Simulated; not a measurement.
Calculated In-115 NMR of the central transition for MgIn2O4

Cell: a computed structure from the Materials Project (it need not be an observed phase), taken as it stands.

```cif
data_MgIn2O4
_symmetry_space_group_name_H-M 'Imma'
_symmetry_Int_Tables_number 74
_cell_length_a 6.3281
_cell_length_b 6.4376
_cell_length_c 8.9641
_cell_angle_alpha 90.000
_cell_angle_beta 90.000
_cell_angle_gamma 90.000
loop_
_atom_site_label
_atom_site_type_symbol
_atom_site_symmetry_multiplicity
_atom_site_Wyckoff_symbol
_atom_site_fract_x
_atom_site_fract_y
_atom_site_fract_z
Mg Mg 4 c 0.2500 0.2500 0.2500
In3 In 4 e 0.0000 0.7500 0.1307
In5 In 4 b 0.5000 0.0000 0.0000
O7 O 8 h 0.5000 0.0243 0.2429
O9 O 8 i 0.2638 0.2500 0.0127
```

One atom of each set is listed; the run and its k-mesh use a cell of 14 atoms with edges of 6.36, 6.36, 6.36 Å.

Computed with an electronic-structure code: DFT, r2SCAN, plane waves and PAW, scalar-relativistic, 500 eV cutoff, Γ-centred 5×5×5 k-points, Fermi–Dirac smearing 0.02 eV.

In-115 has I = 9/2 and Q = 772.0 mb (Pyykkö 2018); at 18.8 T its Larmor frequency is ν₀ = 176.5 MHz (from the bare nuclear moment; shielding lowers the observed one by a per cent or two). Only the quadrupole interaction is simulated: positions count from each site's isotropic chemical shift, and shift anisotropy, dipolar and J coupling are left out.

Simulated pattern of one In site (static powder, Gaussian broadening 10 kHz):

```json
{"offset (kHz)": "-172.9", "height": "0"}
{"offset (kHz)": "-161.1", "height": "19"}
{"offset (kHz)": "-149.3", "height": "52"}
{"offset (kHz)": "-137.5", "height": "58"}
{"offset (kHz)": "-125.7", "height": "65"}
{"offset (kHz)": "-114.0", "height": "77"}
{"offset (kHz)": "-102.2", "height": "100"}
{"offset (kHz)": "-90.4", "height": "82"}
{"offset (kHz)": "-78.6", "height": "67"}
{"offset (kHz)": "-66.8", "height": "60"}
{"offset (kHz)": "-55.0", "height": "56"}
{"offset (kHz)": "-43.3", "height": "54"}
{"offset (kHz)": "-31.5", "height": "53"}
{"offset (kHz)": "-19.7", "height": "52"}
{"offset (kHz)": "-7.9", "height": "52"}
{"offset (kHz)": "3.9", "height": "45"}
{"offset (kHz)": "15.6", "height": "43"}
{"offset (kHz)": "27.4", "height": "47"}
{"offset (kHz)": "39.2", "height": "54"}
{"offset (kHz)": "51.0", "height": "71"}
{"offset (kHz)": "62.8", "height": "96"}
{"offset (kHz)": "74.6", "height": "62"}
{"offset (kHz)": "86.3", "height": "20"}
{"offset (kHz)": "98.1", "height": "0"}
```

(1) Which |C_Q| and η does the pattern imply?

Answers

(1) The pattern spans 244 kHz before broadening and its centre of gravity is at -39.7 kHz, which fixes P_Q; the places of the horns and steps fix η. That gives P_Q = 71.0 MHz, |C_Q| = 70.4 MHz and η = 0.22, the values that the calculation gives site In5 (6 O at 2.18–2.20 Å). The other sites have |C_Q| = 52.9 MHz. The sign of C_Q can't be read from the pattern.

At this cell the r2SCAN pressure is -6 GPa, so with r2SCAN the cell would shrink if it were relaxed. The entry's cell may itself be off. Without spin–orbit coupling (the program notes it for In) the gradients can shift by some per cent, and by up to a factor of two, as the program warns.

A run of the calculation behind this (14 atoms in its input) took 47 s of wall time on one thread of Intel Xeon 6975P-C (Granite Rapids). The command was `dft run input.yaml --threads 1 --pin off --max-ram 2560MiB --backend cpu --events-out ev --progress --plain --runs-dir out`. The host was shared with other jobs. The program was a development build.
